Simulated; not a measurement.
KCl with Na replacing K: Gradients around a point defect

Defect: Na replacing K, neutral cell, 54 atoms; a supercell of KCl (rock salt type, Fm-3m) built from a COD entry, with the ions relaxed around the defect (PBE).

```cif
data_K26NaCl27
_symmetry_space_group_name_H-M 'Fm-3m'
_symmetry_Int_Tables_number 225
_cell_length_a 18.8788
_cell_length_b 18.8788
_cell_length_c 18.8788
_cell_angle_alpha 90.000
_cell_angle_beta 90.000
_cell_angle_gamma 90.000
loop_
_atom_site_label
_atom_site_type_symbol
_atom_site_symmetry_multiplicity
_atom_site_Wyckoff_symbol
_atom_site_fract_x
_atom_site_fract_y
_atom_site_fract_z
Na Na 4 a 0.0000 0.0000 0.0000
K2 K 48 h 0.1658 0.1658 0.0000
K5 K 32 f 0.3333 0.1667 0.1667
K15 K 24 e 0.5000 0.5000 0.3316
Cl28 Cl 32 f 0.1668 0.1668 0.1668
Cl30 Cl 24 e 0.5000 0.5000 0.1589
Cl32 Cl 48 i 0.5000 0.3332 0.3332
Cl41 Cl 4 b 0.5000 0.5000 0.5000
```

One atom of each set is listed; the run and its k-mesh use a cell of 54 atoms with edges of 13.35, 13.35, 13.35 Å.

Computed with an electronic-structure code: DFT, PBE, plane waves and PAW, scalar-relativistic, 420 eV cutoff, Γ-centred 2×2×2 k-points, Fermi–Dirac smearing 0.01 eV.

Conventions: |V_zz| ≥ |V_yy| ≥ |V_xx|, η = (V_xx − V_yy)/V_zz, C_Q = eQV_zz/h.

Moments used: Q(23Na) = 104.0 mb; Q(35Cl) = -81.12 mb; Q(39K) = 60.30 mb.

(1) List the sites by distance from the defect with their parameters.

Results:

(1) The run is not spin-polarised.

| site | atoms alike | distance (Å) | V_zz (10²¹ V/m²) | η | C_Q (MHz) |
| --- | --- | --- | --- | --- | --- |
| Na | 1 | 0.00 | 0.00 | – | 0 |
| Cl30 | 6 | 3.00 | 1.13 | 0.00 | -2.22 |
| K2 | 12 | 4.43 | -0.28 | 0.87 | -0.409 |
| Cl28 | 8 | 5.45 | -0.070 | 0.00 | 0.137 |
| K15 | 6 | 6.26 | 0.39 | 0.00 | 0.562 |
| Cl32 | 12 | 7.03 | 0.25 | 0.22 | -0.483 |
| K5 | 8 | 7.71 | <0.005 | – | ≈0 |
| Cl41 | 1 | 9.44 | 0.00 | – | 0 |

In the pure host every site is cubic and has no gradient, so all of these come from the defect and its images.

The impurity has 6 Cl at 3.00 Å.

The defect repeats with the cell of 54 atoms, so it feels its images. Cl32, K5 and Cl41 lie about as near to a second image as to the first, so V_zz and η there (zeros too) aren't those beside a lone defect. The relaxation keeps the site symmetry m-3m of the start, so the impurity can't leave its site; a start off the site could end lower. Where η is near 1 the sign of V_zz means little.

The run behind this (54 atoms in its input) needed 1.7 min of wall time on 4 threads of Arm Neoverse V1, with a peak memory of 6.3 GiB. Launch command: `dft run input.yaml --threads 4 --pin off --max-ram 8192MiB --backend cpu --events-out ev --progress --plain --runs-dir out`. The machine was shared, and the program was a development build.
